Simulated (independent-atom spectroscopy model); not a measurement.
# Photoelectron survey of Sr₂H₆Ru

Material: Sr₂H₆Ru, density 4.273 g/cm³ (from a cell in the Crystallography Open Database). Simulated without chemical shifts from Dirac-Slater cross sections, dipole angular factors and TPP-2M paths; analyser transmission is flat. The TPP-2M gap parameter is set to 0, which shortens the paths if the solid is an insulator. Listed are full shells bound by more than 14 eV, with kinetic energy above 150 eV and area above 1 % of the strongest (a doublet is listed only if both partners pass the cuts on binding and kinetic energy, and then whole if its stronger partner passes 1 %); Auger lines and the 2s levels of N, O and F are left out, and shallow levels are bands in real solids.

Input settings:

```yaml
task: "xps"
elements: ["Sr", "H", "Ru"]
counts: [2, 6, 1]
density: 4.273   # g/cm^3
photon_energy: 1486.7   # eV
source_analyser_angle: 90   # deg
valence_electrons: 18
tpp_gap_parameter: 0.0   # eV
```

Conditions: photon energy 1486.7 eV, 90° between source and analyser.

```csv
binding energy (eV),assignment,relative intensity
20.1,Sr 4p3/2,13.4
21.6,Sr 4p1/2,7.0
38.9,Sr 4s,8.1
43.2,Ru 4p3/2,13.9
46.3,Ru 4p1/2,7.1
75.0,Ru 4s,7.1
134.2,Sr 3d5/2,67.1
136.0,Sr 3d3/2,46.4
270.0,Sr 3p3/2,100.0
280.0,Ru 3d5/2,76.1
280.3,Sr 3p1/2,51.0
284.2,Ru 3d3/2,52.5
358.7,Sr 3s,43.4
461.5,Ru 3p3/2,68.3
483.3,Ru 3p1/2,33.9
586.1,Ru 3s,25.4
```

Question: How do the shares of the listed intensity compare with the atomic fractions?

Answer: Sr: 54.2 % of the intensity, 22.2 % of the atoms; Ru: 45.8 % of the intensity, 11.1 % of the atoms. Subshell cross sections and mean free paths differ from peak to peak. No peak is listed for H (not excited, outside the range or under the cut).
